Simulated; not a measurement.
VO: computed properties

Level of theory: DFT r2SCAN, scalar-relativistic, plane waves, PAW.

Plane waves to 500 eV, a k mesh through Γ of 16×16×16 on the computed 2-atom cell and Gaussian smearing (0.10 eV); collinear spin from starting moments 2.48 0.12 μB.

The structure is relaxed at this level of theory with its symmetry kept. Whether it is the stable form of this composition wasn't checked.

The structure is cubic, space group Fm-3m (No. 225). The conventional cell has a = 4.362 Å, b = 4.362 Å, c = 4.362 Å, α = 90.00°, β = 90.00°, γ = 90.00°. V (site symmetry m-3m) has 6 O at 2.18 Å as nearest neighbours. Around O (site symmetry m-3m) lie 6 V at 2.18 Å.

```
Volume per atom                                                   : 10.38 Å³
Formation energy from the elements' standard states (uncorrected) : -2.000 eV/atom
Generalised Kohn–Sham band gap                                    : none (metal)
Density of states at the Fermi level                              : 0.11 states/eV per cell (so small that it hangs on the mesh: a semimetal, or crossings between mesh points)
Löwdin character within 0.5 eV of the Fermi level                 : V 3d 93 %
Bulk modulus                                                      : 158 GPa
Its pressure derivative                                           : 2.5
Bader charges (e)                                                 : V (1 in the cell) 1.45, O (1 in the cell) -1.45
Total moment                                                      : 2.93 μB per cell
Site moments (μB; atoms counted from 1 over the whole cell)       : V (atom 1) 2.26, O (atom 2) 0.11
```

The state reached may not be the lowest one.

Only this magnetic start was tried.

Cost: 7 of the runs behind this took 6 to 27 s of wall time each (median 10 s), on one thread (processor not recorded). Of these: r2SCAN single point (4 runs), 9.2 to 10 s each; r2SCAN cell relaxation, 27 s. The times give a sense of scale, and aren't a controlled comparison. The program was a development build.
